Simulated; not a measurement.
Method: DFT PBE, scalar-relativistic, plane waves, PAW. Settings: cutoff 420 eV, Γ-centred meshes spaced at most about 0.3 Å⁻¹, and about 0.25 Å⁻¹ or finer for metals (2π included), Gaussian smearing. No spin polarisation.

Temperature and zero-point effects are left out.

Compare these two cells of CuI, each relaxed at this level.

A.

```yaml
crystal:
  lattice:
    - [4.28798, 0.00000, 0.00000]
    - [-2.14399, 3.71350, 0.00000]
    - [0.00000, 0.00000, 7.05718]
  atoms:
    - { symbol: Cu, position: [0.66667, 0.33333, 0.87393] }
    - { symbol: Cu, position: [0.33333, 0.66667, 0.37393] }
    - { symbol: I, position: [0.66667, 0.33333, 0.50107] }
    - { symbol: I, position: [0.33333, 0.66667, 0.00107] }
```

B.

```yaml
crystal:
  lattice:
    - [0.00000, 2.86762, 2.86762]
    - [2.86762, 0.00000, 2.86762]
    - [2.86762, 2.86762, 0.00000]
  atoms:
    - { symbol: Cu, position: [0.50000, 0.50000, 0.50000] }
    - { symbol: I, position: [0.00000, 0.00000, 0.00000] }
```

Question: Which form is favoured at zero pressure, and by what margin per atom?

Answer: A is lower, by 232 meV/atom. A has the wurtzite type, space group P6_3mc (No. 186), 28.1 Å³/atom and a gap of 1.14 eV on its mesh; B has the rock salt type, space group Fm-3m (No. 225), 23.6 Å³/atom and no gap. Counting I atoms around Cu (those within 1.25 times the shortest such distance or 1.15 times the sum of covalent radii), A has Cu 4 and B has Cu 6. The lower one is the more open, so pressure narrows the difference. In A, Cu is surrounded by 4 I at 2.63 Å; I has 4 Cu at 2.63 Å. In B, Cu is surrounded by 6 I at 2.87 Å; I has 6 Cu at 2.87 Å. Origin: A, reached from a Materials Project cell, among other starts; B, invented, matching a Materials Project cell. The lowest form computed isn't among them: it has space group P-3m1 (No. 164), 30.2 Å³/atom, is reached from a Materials Project cell and lies 11 meV/atom below the best shown.

Spin–orbit coupling, which can matter for I, is left out. Kohn–Sham gaps at this level usually fall short of measured ones. The missing spin–orbit coupling can work the other way here. The zero gap of Fm-3m may come from the functional, which often closes small gaps. No Hubbard U is applied to the 3d shell of Cu. Cells relaxed within their symmetry can be saddle points. Some types were kept out of the candidates beforehand, so the set may lack a known form.
